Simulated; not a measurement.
## Spin-resolved density of states of TlFeS2 (I-4m2)

```
Tl Fe S
1.0
    -1.84784    1.84784    6.25339
     1.84784   -1.84784    6.25339
     1.84784    1.84784   -6.25339
Tl Fe S
1 1 2
Cartesian
  0.0000 0.0000 0.0000
  0.0000 1.8478 3.1267
  0.0000 0.0000 8.3201
  0.0000 0.0000 4.1867
```

Geometry: a structure from the Materials Project; nothing is relaxed.

Settings: PBE, 13×13×13 k mesh, Fermi–Dirac smearing of 0.1 eV. LAPW is all-electron LAPW. Site moments are integrated in spheres about the atoms. Start moments (μB): Fe2 0.3.

Density of states, smoothed by a Gaussian of 0.15 eV:

```tsv
E − E_F (eV)	majority (states/eV/cell)	minority (states/eV/cell)
-7.00	0.35	0.32
-6.70	0.85	0.84
-6.40	0.96	0.96
-6.10	0.60	0.61
-5.80	0.42	0.43
-5.50	0.18	0.18
-5.20	1.11	0.83
-4.90	1.59	1.69
-4.60	1.36	1.12
-4.30	3.62	2.93
-4.00	2.23	3.17
-3.70	0.90	0.78
-3.40	1.59	1.61
-3.10	1.57	1.39
-2.80	1.77	1.72
-2.50	1.14	1.25
-2.20	2.00	1.63
-1.90	1.01	1.68
-1.60	0.35	0.19
-1.30	1.90	0.49
-1.00	1.88	2.24
-0.70	1.82	1.77
-0.40	1.71	1.99
-0.10	1.62	1.45
0.20	1.58	1.68
0.50	1.36	1.67
0.80	1.49	1.51
1.10	1.28	1.43
1.40	1.05	1.14
1.70	0.64	0.96
2.00	0.44	0.62
2.30	0.78	0.77
2.60	0.77	0.79
2.90	0.66	0.67
3.20	0.83	0.78
3.50	1.04	1.04
3.80	1.06	1.05
4.10	1.31	1.32
4.40	0.76	0.84
```

What spin moment does the cell carry?

0.37 μB. Site moments (μB): Tl1 0.00, Fe2 0.32, S3 0.01, S4 0.01.

Löwdin populations of d and f shells (filled inner shells left out):

| shell | up | down |
| --- | --- | --- |
| Fe2 3d | 3.60 | 3.28 |

Further occupied bands lie below the window, the nearest with its top at -11.0 eV.

The runs typed with the search for lower states off end where their start leads. Spin–orbit coupling is left out although heavy atoms are present. None of this fixes the real material's magnetic order: only patterns that fit the cell were computed, at zero temperature, with a functional that can overstate moments.

Timing: the run behind this (4 atoms in its input) took 26 min of wall time on 2 threads of Arm Neoverse V2, with a peak memory of 2.8 GiB. The command was `dft run input.yaml --threads 2 --pin off --max-ram 6144MiB --backend cpu --events-out ev --progress --plain --runs-dir out`. The host was shared with other jobs. The program was a development build.
